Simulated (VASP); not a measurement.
# ScS (Fm-3m) in VASP: notebook

ScS is run at these levels: LDA, PBEsol; tasks: single point, relaxation of cell and atoms.

All numbers are computed with VASP 6.6.1; they aren't measurements. Logs are shortened: lines on timing, memory, paths and dates and some standing lists are left out, and cuts for length are marked.

### 1 The cell of the first run

It takes space group Fm-3m (No. 225, cubic). Conventional cell: a = 5.098 Å, b = 5.098 Å, c = 5.098 Å, α = 90.00°, β = 90.00°, γ = 90.00°. Sc (site symmetry m-3m) has 6 S at 2.55 Å within 3.4 Å. Within 3.4 Å of S (site symmetry m-3m) lie 6 Sc at 2.55 Å.

### 2 Single point, LDA

Contents of INCAR:

```
SYSTEM = ScS
  ALGO = Normal
  EDIFF = 1E-6
  ENCUT = 520
  GGA = CA
  ISIF = 2
  ISMEAR = 1
  LASPH = .True.
  LCHARG = .False.
  LREAL = .False.
  LWAVE = .False.
  NBANDS = 16
  NELM = 80
  PREC = Accurate
  SIGMA = 0.2
```

Contents of KPOINTS:

```
k-points
0
Gamma
  10 10 10
  0 0 0
```

Contents of POSCAR:

```
ScS
1.0
    0.0000000000      2.5488148334      2.5488148334
    2.5488148334      0.0000000000      2.5488148334
    2.5488148334      2.5488148334      0.0000000000
Sc S
1 1
Direct
    0.5000000000      0.5000000000      0.5000000000
    0.0000000000      0.0000000000      0.0000000000
```

Potentials or basis: VASP PAW LDA potentials, release 64 (Sc_sv, S).

The run is started by

```bash
cat potpaw_LDA.64/Sc_sv/POTCAR potpaw_LDA.64/S/POTCAR > POTCAR
mpirun -np 1 vasp_std > vasp.out
```

OUTCAR:

```text
SYSTEM = ScS
   EDIFF = 1E-6
   ENCUT = 520
   GGA = CA
   ISIF = 2
   ISMEAR = 1
   LASPH = .True.
   LREAL = .False.
   NELM = 80
   PREC = Accurate

 ion  position               nearest neighbor table
   1  0.500  0.500  0.500-   2 2.55   2 2.55   2 2.55   2 2.55   2 2.55   2 2.55
   2  0.000  0.000  0.000-   1 2.55   1 2.55   1 2.55   1 2.55   1 2.55   1 2.55

  LATTYP: Found a face centered cubic cell.
 ALAT       =     5.0976296668

  Lattice vectors:

 A1 = (   0.0000000000,   2.5488148334,   2.5488148334)
 A2 = (   2.5488148334,   0.0000000000,   2.5488148334)
 A3 = (   2.5488148334,   2.5488148334,   0.0000000000)

Analysis of symmetry for initial positions (statically):
=====================================================================
 Subroutine PRICEL returns:
 Original cell was already a primitive cell.

 Routine SETGRP: Setting up the symmetry group for a
 face centered cubic supercell.

 Subroutine GETGRP returns: Found 48 space group operations
 (whereof 48 operations were pure point group operations)
 out of a pool of 48 trial point group operations.

The static configuration has the point symmetry O_h .

Analysis of symmetry for dynamics (positions and initial velocities):
=====================================================================
 Subroutine PRICEL returns:
 Original cell was already a primitive cell.

 Routine SETGRP: Setting up the symmetry group for a
 face centered cubic supercell.

 Subroutine GETGRP returns: Found 48 space group operations
 (whereof 48 operations were pure point group operations)
 out of a pool of 48 trial point group operations.

The dynamic configuration has the point symmetry O_h .

 Subroutine INISYM returns: Found 48 space group operations
 (whereof 48 operations are pure point group operations),
 and found     1 'primitive' translations

----------------------------------------------------------------------------------------

                                     Primitive cell

  volume of cell :      33.1165

  direct lattice vectors                    reciprocal lattice vectors
     0.000000000  2.548814833  2.548814833    -0.196169605  0.196169605  0.196169605
     2.548814833  0.000000000  2.548814833     0.196169605 -0.196169605  0.196169605
     2.548814833  2.548814833  0.000000000     0.196169605  0.196169605 -0.196169605

  length of vectors
     3.604568505  3.604568505  3.604568505     0.339775723  0.339775723  0.339775723

  position of ions in fractional coordinates (direct lattice)
[... 79 lines left out ...]
   EDIFF  = 0.1E-05   stopping-criterion for ELM
   LREAL  =      F    real-space projection
   EDIFFG = 0.1E-04   stopping-criterion for IOM
   NSW    =      0    number of steps for IOM
   IBRION =     -1    ionic relax: 0-MD 1-quasi-New 2-CG
   NFREE  =      0    steps in history (QN), initial steepest desc. (CG)
   ISIF   =      2    stress and relaxation
   ISYM   =      2    0-nonsym 1-usesym 2-fastsym
   POTIM  = 0.5000    time-step for ionic-motion
   TEBEG  =    0.0;   TEEND  =   0.0 temperature during run
   PSTRESS=    0.0 pullay stress
   NELECT =      17.0000    total number of electrons
   NUPDOWN=      -1.0000    fix difference up-down
   EMIN   =  10.00;   EMAX   =-10.00  energy-range for DOS
   EFERMI =   0.00;   METHOD = LEGACY
   ISMEAR =     1;   SIGMA  =   0.20  broadening in eV -4-tet -1-fermi 0-gaus
   EFERMI_NEDOS =   21; number of points for ismear=-14 and -15
   IALGO  =     38    algorithm
   IMIX   =      4    mixing-type and parameters
     AMIX     =   0.40;   BMIX     =  1.00
     AMIX_MAG =   1.60;   BMIX_MAG =  1.00
  volume/ion in A,a.u.               =      16.56       111.74
  Fermi-wavevector in a.u.,A,eV,Ry     =   1.310819  2.477089 23.378176  1.718247
  Thomas-Fermi vector in A             =   2.441323
   LORBIT       =      0    0 simple, 1 ext, 2 COOP (PROOUT), +10 PAW based schemes
   GGA     = CA    functional components
   LHFCALC =     F    Hartree Fock is set to
   AEXX    =    0.0000 exact exchange contribution
   IVDW    =     0    specifies the selected vdW correction
   LEPSILON=     F    determine dielectric tensor
   LRPA    =     F    only Hartree local field effects (RPA)
 non-spin polarized calculation
 Methfessel and Paxton  Order N= 1 SIGMA  =   0.20
  energy-cutoff  :      520.00
  volume of cell :       33.12
 maximum number of plane-waves:       914
   NGX = 13   NGY = 13   NGZ = 13

 number of electron      16.9999996 magnetization

 Free energy of the ion-electron system (eV)
  ---------------------------------------------------
  ext. energy  EPLUGINS =         0.00000000
  ---------------------------------------------------
  free energy    TOTEN  =       -15.54556567 eV

  energy without entropy =      -15.54810576  energy(sigma->0) =      -15.54641237

 E-fermi :   7.9669     XC(G=0): -11.3747

 val. band max:        7.9406825658   @ k =  -0.4000   0.3000   0.0000
 cond. band min:       7.9803290164   @ k =  -0.1000   0.1000   0.0000
 fundamental gap:      0.0396464506
 Fermi energy:         7.9669047848

 k-point     1 :       0.0000    0.0000    0.0000
  band No.  band energies     occupation
      1     -41.6168      2.00000
      2     -20.5737      2.00000
      3     -20.5737      2.00000
      4     -20.5737      2.00000
      5      -7.7244      2.00000
      6       5.0622      2.00000
[... 433 lines left out ...]
      3     -20.6388      2.00000
      4     -20.6319      2.00000
      5      -6.5745      2.00000
      6       1.4292      2.00000
[... 8 lines left out ...]
     15      15.9925      0.00000
     16      16.8969      0.00000

 [... further k-points ...]

------------------------ aborting loop because EDIFF is reached ----------------------------------------

  FORCE on cell =-STRESS in cart. coord.  units (eV):
  Direction    XX          YY          ZZ          XY          YZ          ZX
  --------------------------------------------------------------------------------------
  -------------------------------------------------------------------------------------
  Total        0.0928034      0.0928034      0.0928034      0.0000000     -0.0000000      0.0000000
  in kB        4.4898260      4.4898260      4.4898260      0.0000000     -0.0000000      0.0000000
  external PRESSURE =       4.4898260 kB  Pullay stress =       0.0000000 kB

 VOLUME and BASIS-vectors are now :
 -----------------------------------------------------------------------------
  energy-cutoff  :      520.00
  volume of cell :       33.12
      direct lattice vectors                 reciprocal lattice vectors
     0.000000000  2.548814833  2.548814833    -0.196169605  0.196169605  0.196169605
     2.548814833  0.000000000  2.548814833     0.196169605 -0.196169605  0.196169605
     2.548814833  2.548814833  0.000000000     0.196169605  0.196169605 -0.196169605

 POSITION                                       TOTAL-FORCE (eV/Angst)
 -----------------------------------------------------------------------------------
      2.54881      2.54881      2.54881        -0.000000     -0.000000     -0.000000
      0.00000      0.00000      0.00000         0.000000      0.000000      0.000000
 -----------------------------------------------------------------------------------
    total drift:                                0.000000      0.000000      0.000000

  FREE ENERGIE OF THE ION-ELECTRON SYSTEM (eV)
  ---------------------------------------------------
  free  energy   TOTEN  =       -15.5455656719 eV

  energy  without entropy=      -15.5481057602  energy(sigma->0) =      -15.54641237
```

OSZICAR:

```text
N       E                     dE             d eps       ncg     rms          rms(c)
DAV:   1     0.142035258379E+03    0.14204E+03   -0.81276E+03  1552   0.108E+03
DAV:   2    -0.944529102270E+01   -0.15148E+03   -0.14417E+03  1576   0.342E+02
DAV:   3    -0.167873459728E+02   -0.73421E+01   -0.71676E+01  2272   0.776E+01
DAV:   4    -0.169186095445E+02   -0.13126E+00   -0.13114E+00  1856   0.869E+00
DAV:   5    -0.169215878042E+02   -0.29783E-02   -0.29777E-02  2264   0.121E+00    0.106E+01
DAV:   6    -0.155934741871E+02    0.13281E+01   -0.29463E+00  2376   0.230E+01    0.488E+00
DAV:   7    -0.155595384218E+02    0.33936E-01   -0.16149E-01  2248   0.321E+00    0.307E+00
DAV:   8    -0.155505695599E+02    0.89689E-02   -0.56698E-02  2096   0.214E+00    0.156E+00
DAV:   9    -0.155457317757E+02    0.48378E-02   -0.80402E-03  2264   0.102E+00    0.580E-01
DAV:  10    -0.155457199568E+02    0.11819E-04   -0.37568E-04  1640   0.136E-01    0.376E-01
DAV:  11    -0.155455671804E+02    0.15278E-03   -0.52910E-04  2320   0.233E-01    0.146E-02
DAV:  12    -0.155455660604E+02    0.11200E-05   -0.28170E-05  2160   0.529E-02    0.272E-02
DAV:  13    -0.155455656719E+02    0.38855E-06   -0.88166E-07  1160   0.711E-03
   1 F= -.15545566E+02 E0= -.15546412E+02  d E =0.254009E-02
```

stdout:

```text
POSCAR found type information on POSCAR ScS
 POSCAR found :  2 types and       2 ions
 scaLAPACK will be used
 LDA part: xc-table for (Slater(with rela. corr.)+CA(PZ))
 , standard interpolation
 POSCAR, INCAR and KPOINTS ok, starting setup
 FFT: planning ... GRIDC
 FFT: planning ... GRID_SOFT
 FFT: planning ... GRID
 WAVECAR not read
 entering main loop
```

It took 36 s on 1 thread of AMD EPYC 7R13, shared host; peak memory 0.12 GiB.

What came out:

```
Free energy            : -15.5456 eV
Pressure               : 0.4 GPa
Band gap on the k mesh : zero (an odd number of electrons rules out a gap without spin polarisation)
```

Caveat: an odd number of electrons without spin polarisation forces a metal; a magnetic or distorted state may lie lower.

### 3 Relaxation of cell and atoms, LDA

This run uses another cell than the first one, of 17.04 Å³/atom.

Contents of INCAR:

```
SYSTEM = ScS
  PREC = Accurate
  ENCUT = 600
  EDIFF = 1E-7
  ISMEAR = 1
  SIGMA = 0.2
  LREAL = .FALSE.
  LASPH = .TRUE.
  NELM = 100
  ALGO = Normal
  ISIF = 3
  LWAVE = .FALSE.
  LCHARG = .FALSE.
  IBRION = 2
  NSW = 80
  EDIFFG = -0.001
```

Contents of KPOINTS:

```
Automatic mesh
0
G
  10 10 10
  0 0 0
```

Contents of POSCAR:

```
ScS
1.0
    0.0000000000      2.5731822063      2.5731822063
    2.5731822063      0.0000000000      2.5731822063
    2.5731822063      2.5731822063      0.0000000000
Sc S
1 1
Direct
    0.5000000000      0.5000000000      0.5000000000
    0.0000000000      0.0000000000      0.0000000000
```

Potentials or basis: VASP PAW LDA potentials, release 64 (Sc_sv, S).

The run is started by

```bash
cat potpaw_LDA.64/Sc_sv/POTCAR potpaw_LDA.64/S/POTCAR > POTCAR
mpirun -np 1 vasp_std > vasp.out
```

OUTCAR:

```text
SYSTEM = ScS
   PREC = Accurate
   ENCUT = 600
   EDIFF = 1E-7
   ISMEAR = 1
   LREAL = .FALSE.
   LASPH = .TRUE.
   NELM = 100
   ISIF = 3
   IBRION = 2
   NSW = 80
   EDIFFG = -0.001

 ion  position               nearest neighbor table
   1  0.500  0.500  0.500-   2 2.57   2 2.57   2 2.57   2 2.57   2 2.57   2 2.57
   2  0.000  0.000  0.000-   1 2.57   1 2.57   1 2.57   1 2.57   1 2.57   1 2.57

  LATTYP: Found a face centered cubic cell.
 ALAT       =     5.1463644126

  Lattice vectors:

 A1 = (   0.0000000000,   2.5731822063,   2.5731822063)
 A2 = (   2.5731822063,   0.0000000000,   2.5731822063)
 A3 = (   2.5731822063,   2.5731822063,   0.0000000000)

Analysis of symmetry for initial positions (statically):
=====================================================================
 Subroutine PRICEL returns:
 Original cell was already a primitive cell.

 Routine SETGRP: Setting up the symmetry group for a
 face centered cubic supercell.

 Subroutine GETGRP returns: Found 48 space group operations
 (whereof 48 operations were pure point group operations)
 out of a pool of 48 trial point group operations.

The static configuration has the point symmetry O_h .

Analysis of symmetry for dynamics (positions and initial velocities):
=====================================================================
 Subroutine PRICEL returns:
 Original cell was already a primitive cell.
[... 339 lines left out ...]

 Free energy of the ion-electron system (eV)
  ---------------------------------------------------
  ext. energy  EPLUGINS =         0.00000000
  ---------------------------------------------------
  free energy    TOTEN  =       -15.54621361 eV

  energy without entropy =      -15.54873403  energy(sigma->0) =      -15.54705375

 E-fermi :   7.9251     XC(G=0): -11.3538

 val. band max:        7.8987880929   @ k =  -0.4000   0.3000   0.0000
 cond. band min:       7.9375608515   @ k =  -0.1000   0.1000   0.0000
 fundamental gap:      0.0387727586
 Fermi energy:         7.9250649573

 k-point     1 :       0.0000    0.0000    0.0000
  band No.  band energies     occupation
      1     -41.6710      2.00000
      2     -20.6281      2.00000
      3     -20.6281      2.00000
      4     -20.6281      2.00000
      5      -7.7473      2.00000
      6       5.0160      2.00000
      7       5.0160      2.00000
      8       5.0160      2.00000
      9       7.4889      2.00854
     10       7.4889      2.00854
     11       7.4889      2.00854
     12       8.0330      0.21802
[... 331 lines left out ...]
 k-point    24 :       0.4000    0.3000    0.0000
  band No.  band energies     occupation
      1     -41.6469      2.00000
      2     -20.7916      2.00000
      3     -20.6921      2.00000
      4     -20.6854      2.00000
      5      -6.6056      2.00000
      6       1.3995      2.00000
      7       3.3915      2.00000
      8       3.6791      2.00000
      9       6.2599      2.00000
     10       9.0185     -0.00000
     11      10.1967     -0.00000
     12      10.2271     -0.00000

 [... further k-points ...]

------------------------ aborting loop because EDIFF is reached ----------------------------------------

  FORCE on cell =-STRESS in cart. coord.  units (eV):
  Direction    XX          YY          ZZ          XY          YZ          ZX
  --------------------------------------------------------------------------------------
  -------------------------------------------------------------------------------------
  Total       -0.0004928     -0.0004928     -0.0004928      0.0000000      0.0000000      0.0000000
  in kB       -0.0237368     -0.0237368     -0.0237368      0.0000000      0.0000000      0.0000000
  external PRESSURE =      -0.0237368 kB  Pullay stress =       0.0000000 kB
[... 17 lines left out ...]
  FREE ENERGIE OF THE ION-ELECTRON SYSTEM (eV)
  ---------------------------------------------------
  free  energy   TOTEN  =       -15.5462136088 eV

  energy  without entropy=      -15.5487340259  energy(sigma->0) =      -15.54705375

 reached required accuracy - stopping structural energy minimisation
```

OSZICAR:

```text
N       E                     dE             d eps       ncg     rms          rms(c)
DAV:   1     0.194532001338E+03    0.19453E+03   -0.89690E+03  1128   0.160E+03
DAV:   2    -0.210074164551E+01   -0.19663E+03   -0.19096E+03  1232   0.475E+02
DAV:   3    -0.164733477779E+02   -0.14373E+02   -0.13903E+02  1880   0.133E+02
[... 45 lines left out ...]
       N       E                     dE             d eps       ncg     rms          rms(c)
DAV:   1    -0.155462225609E+02   -0.97848E-05   -0.27578E-04  1304   0.280E-01    0.247E-02
DAV:   2    -0.155462147971E+02    0.77638E-05   -0.20701E-05  1608   0.813E-02    0.763E-03
DAV:   3    -0.155462136663E+02    0.11308E-05   -0.31003E-06  1760   0.227E-02    0.249E-03
DAV:   4    -0.155462136088E+02    0.57457E-07   -0.87793E-08   588   0.369E-03
   6 F= -.15546214E+02 E0= -.15547054E+02  d E =-.231393E-05
```

It took 2.2 min on 1 thread of AMD EPYC 7R13, shared host; peak memory 0.14 GiB.

What came out:

| Quantity | Value |
| --- | --- |
| Free energy | -15.5462 eV |
| Relaxed volume | 16.63 Å³/atom |
| Relaxed cell | a = 3.610 Å, b = 3.610 Å, c = 3.610 Å, α = 60.00°, β = 60.00°, γ = 60.00° |
| Space group after relaxing (to 0.1 Å) | Fm-3m (No. 225) |
| Energy gained by relaxing | 3.5 meV/atom |
| Ionic steps | 6 |
| Pressure after relaxing | 0.0 GPa |
| Band gap on the k mesh | zero (an odd number of electrons rules out a gap without spin polarisation) |

The path:
| step | energy change (eV) | largest force (eV/Å) | pressure (GPa) | volume (Å³) |
| --- | --- | --- | --- | --- |
| 1 | 0.0000 | 0.0000 | -2.72 | 34.08 |
| 2 | -0.0030 | 0.0000 | 2.22 | 32.67 |
| 3 | -0.0070 | 0.0000 | -0.01 | 33.26 |
| 4 | -0.0070 | 0.0000 | 0.05 | 33.25 |
| 5 | -0.0070 | 0.0000 | -0.03 | 33.27 |
| 6 | -0.0070 | 0.0000 | 0.00 | 33.26 |

Final structure:
```
Sc S
1.0
     0.00000    2.55256    2.55256
     2.55256    0.00000    2.55256
     2.55256    2.55256    0.00000
Sc S
1 1
Cartesian
  2.5526 2.5526 2.5526
  0.0000 0.0000 0.0000
```

Caveat: the highest band is partly filled, so the run has too few bands; an odd number of electrons without spin polarisation forces a metal; a magnetic or distorted state may lie lower.

### 4 Single point, PBEsol

This run uses another cell than the first one, of 17.03 Å³/atom.

Contents of INCAR:

```
PREC = Accurate ; ENCUT = 520
EDIFF = 1E-6 ; ISMEAR = 1
SIGMA = 0.2 ; LREAL = False
LASPH = True ; NELM = 80
ALGO = Normal ; ISIF = 2
LWAVE = False ; LCHARG = False
GGA = PS ; NBANDS = 16
```

Contents of KPOINTS:

```
regular mesh
0
Gamma
  10 10 10
```

Contents of POSCAR:

```
ScS
1.0
    0.0000000000      2.5727967561      2.5727967561
    2.5727967561      0.0000000000      2.5727967561
    2.5727967561      2.5727967561      0.0000000000
Sc S
1 1
Direct
    0.5000000000      0.5000000000      0.5000000000
    0.0000000000      0.0000000000      0.0000000000
```

Potentials or basis: VASP PAW PBE potentials, release 64 (Sc_sv, S).

The run is started by

```bash
cat potpaw_PBE.64/Sc_sv/POTCAR potpaw_PBE.64/S/POTCAR > POTCAR
mpirun -np 1 vasp_std > vasp.out
```

Wall time 53 s (1 thread of AMD EPYC 7R13, shared host); peak memory 0.14 GiB.

Results (log left out):

- Free energy: -14.9642 eV
- Pressure: 0.4 GPa
- Band gap on the k mesh: zero (an odd number of electrons rules out a gap without spin polarisation)

Levels at points of the mesh, in eV from the Fermi level:
```
           k point  band 5  band 6  band 7  band 8  band 9  band 10  band 11  band 12  band 13  band 14
(0.00, 0.00, 0.00)  -15.68   -2.99   -2.99   -2.99   -0.40    -0.40    -0.40     0.13     0.13     2.64
(0.50, 0.00, 0.00)  -14.17   -7.68   -5.10   -5.10    1.77     1.77     2.04     2.28     4.72     4.72
(0.50, 0.50, 0.00)  -14.49   -6.49   -4.27   -4.27   -2.36     1.03     2.33     2.33     2.75     3.38
```

Caveat: the PAW data sets were made with another functional, which shifts forces and pressure a little; an odd number of electrons without spin polarisation forces a metal; a magnetic or distorted state may lie lower.

[end of part 1 of 2]

The gap in the log of VASP goes by the Fermi energy; the results here count the filled bands.